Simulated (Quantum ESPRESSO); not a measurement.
Runs of Quantum ESPRESSO 7.5 on CrN. The structure is cubic, space group F-43m (No. 216). The conventional cell has a = 4.400 Å, b = 4.400 Å, c = 4.400 Å, α = 90.00°, β = 90.00°, γ = 90.00°. Cr (site symmetry -43m) is surrounded by 4 N at 1.91 Å. Around N (site symmetry -43m) lie 4 Cr at 1.91 Å. The cell comes from a database or a generator and needn't be the stable form of this composition.

| cell | gap on the mesh (eV) | pressure (GPa) | moment (μB) |
| --- | --- | --- | --- |
| relaxed to 5 GPa | none | 5.0 | 1.80 |
| relaxed to 10 GPa | none | 10.0 | (a) |
| relaxed to 40 GPa | none | 40.0 | 1.10 |
| relaxed | none | 0.0 | 1.86 |
| relaxed to 20 GPa | none | 20.0 | (b) |

Alike in all rows: task phonons; level PBEsol; potentials or basis PseudoDojo 0.4.1 SR PBEsol standard; spin collinear, ferromagnetic start; k mesh 10 × 10 × 10; cutoff (eV) 1279; smearing cold 0.2 eV.

Estimate the missing entries.

(a) 1.72; (b) 1.49.

Caveats: before the sum rule the acoustic modes lie tens of cm⁻¹ from zero, a sign that the density grid also shifts the optical modes; a cell with one magnetic atom can't hold antiferromagnetic order, which such compounds often take; the cell is more than 3 GPa from zero pressure, which shifts response properties (some runs); the mesh is thin for the phonons of a metal (some runs).

A gap of «none» marks a metal or a gap under the smearing width.

Timing: 5 timed runs behind this (PBEsol phonon) took 4.7 to 6.1 min of wall time each (median 5.2 min), on 4 MPI ranks of AMD EPYC 7R13 (Zen 3). The hosts were shared, so the times are rough.
